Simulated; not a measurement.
Input for the program (plane-wave DFT, PAW):

```yaml
crystal:
  lattice:
    - [4.0597679931, 0.0, 0.0]
    - [0.021520673, 4.0597109526, 0.0]
    - [0.0, 0.0, 25.3172759947]
  atoms:
    - { symbol: O, position: [0.5064503593, 0.5064503593, 0.2962404013] }
    - { symbol: Ba, position: [0.9897463489, 0.9897463489, 0.3005994268] }
    - { symbol: O, position: [0.5037578364, 0.0143814161, 0.3781194834] }
    - { symbol: O, position: [0.0143814161, 0.5037578364, 0.3781194834] }
    - { symbol: Ti, position: [0.472801794, 0.472801794, 0.3830572835] }
    - { symbol: O, position: [0.50117735, 0.50117735, 0.4565915589] }
    - { symbol: Ba, position: [0.9844733397, 0.9844733397, 0.4609505844] }
    - { symbol: O, position: [0.4984848271, 0.0091084068, 0.538470641] }
    - { symbol: O, position: [0.0091084068, 0.4984848271, 0.538470641] }
    - { symbol: Ti, position: [0.4675287847, 0.4675287847, 0.5434084411] }
    - { symbol: O, position: [0.4959043407, 0.4959043407, 0.6169427165] }
    - { symbol: Ba, position: [0.9792003304, 0.9792003304, 0.621301742] }
    - { symbol: O, position: [0.4932118179, 0.0038353975, 0.6988217986] }
    - { symbol: O, position: [0.0038353975, 0.4932118179, 0.6988217986] }
    - { symbol: Ti, position: [0.4622557755, 0.4622557755, 0.7037595987] }
basis:
  ecutwfc: 420
kpoints:
  mp_grid: { grid: [7, 7, 1] }
hamiltonian:
  xc: pbe
scf:
  occupations: { method: gaussian, width: 0.05 }
  max_iter: 84
output:
  forces: true
  stress: true
  eigenvalues: true
efield:
  axis: 3
  dipole_correction: true
  ramp_width: 0.04
  ramp_position: 0.654
```

Run as
```bash
dft run input.yaml --threads 2 --pin off --max-ram 5120MiB --backend cpu --events-out ev --progress --plain --runs-dir out
```

These are results of an electronic-structure code, DFT PBE, scalar-relativistic, plane waves, PAW, not measurements.

Part of what the program printed, abridged:

```
Pseudopotentials: kind: paw
Pseudopotential: O, paw, valence charge 6, recommended cutoff 420 eV (normal)
Pseudopotential: Ba, paw, valence charge 10, recommended cutoff 420 eV (normal)
Pseudopotential: Ti, paw, valence charge 12, recommended cutoff 420 eV (normal)
Functional definition: PBE
Crystal: 15 atoms, lattice volume = 417.266 Å³
Basis set: ecut = 420 eV, 8145 PW (Γ), exchange–correlation on 60×60×360 points (8 copies of the dense FFT grid, shifted against one another)
Bands: 75, of which v1, the nominal top of the filled ones, is band 60 counted from 1 (59 counted from 0)
Symmetry: 2 space group operations
Space group: Cm (ITA 8), of the structure as read, at distance tolerance 7.5e-5 Å
k-points: 16 of 49 (time reversal used)
Initial density: superposition of atomic densities (neutral atoms: chi_scale 0, normalization atom), corrected by the library's trained network
Initial wavefunctions: pseudopotential atomic-orbital guess
Functional: x = pbe(κ = 0.804, μ = 0.21951497), c = pbe(β = 0.06672455)
Error: efield: ion 12 (O) at fractional coordinate 0.6988 along the field axis lies inside the sawtooth ramp with 2 of the planes that the density is read on at each end, [0.6429, 0.7051] — the ramp must sit in vacuum (an ion there feels the fictitious reversed slope); set or move the ramp (efield.ramp_position / ramp_width) or move the geometry
```

The input was rejected before any iteration.

Time: 0.42 s on 2 threads of Arm Neoverse V1, on a shared host, peak memory 0.46 GiB.